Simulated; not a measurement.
Crystal: BaNi2P2.

```xyz
5
Lattice="-1.9547 1.9547 6.0411 1.9547 -1.9547 6.0411 1.9547 1.9547 -6.0411" Properties=species:S:1:pos:R:3 pbc="T T T"
Ba    0.0000    0.0000    0.0000
Ni    1.9547    0.0000    3.0206
Ni    0.0000    1.9547    3.0206
P     0.0000    0.0000    4.0987
P     0.0000    0.0000    7.9836
```

The cell is a database's computed one.

```yaml
Program: an electronic-structure code
Task: relaxation of cell and atoms
Functional: revPBE
Potentials_or_basis: built-in PAW
Cutoff: "420 eV (not typed: the program's choice for these potentials)"
k_mesh: 7 × 7 × 7
Occupations: fermi-dirac, width 0.05 eV
Spin: collinear spin, ferromagnetic start
Starting_moments: "[0.0, 1.0, 1.0, 0.0, 0.0] μB"
```

At the start: volume 18.47 Å³/atom.

Q: Where does the relaxation end?

A: It ends after 5 steps and the volume is 18.98 Å³/atom (+2.8 %); space group I4/mmm (No. 139, to 0.05 Å); moment 0.00 μB per cell.

Step by step:
```
step  energy change (eV)  largest force (eV/Å)  volume (Å³)
   1              0.0000                0.4886        92.33
   2             -0.0288                0.2819        94.05
   3             -0.0387                0.0137        94.67
   4             -0.0388                0.0012        94.92
   5             -0.0392                0.0014        94.92
```

Final structure:
```xyz
5
Lattice="-1.9805 1.9805 6.0498 1.9805 -1.9805 6.0498 1.9805 1.9805 -6.0498" Properties=species:S:1:pos:R:3 pbc="T T T"
Ba    0.0000    0.0000    0.0000
Ni    1.9805    0.0000    3.0249
Ni    0.0000    1.9805    3.0249
P     0.0000    0.0000    4.1256
P     0.0000    0.0000    7.9739
```

Caveat: the plane-wave basis is chosen anew once the cell has moved, so the energies of steps on either side of that aren't comparable; the PAW data sets come from PBE, with cores solved anew for the run's functional, which leaves a small shift of forces and pressure; the starting moments weren't kept.

Time and hardware: the revPBE cell relaxation behind this (5 atoms in its input) took 83 s on 2 threads of Arm Neoverse V1, with a peak memory of 0.55 GiB. Command: `dft run input.yaml --threads 2 --pin off --max-ram 5632MiB --backend cpu --events-out ev --progress --plain --runs-dir out`. The host was shared with other jobs. The program was a development build.
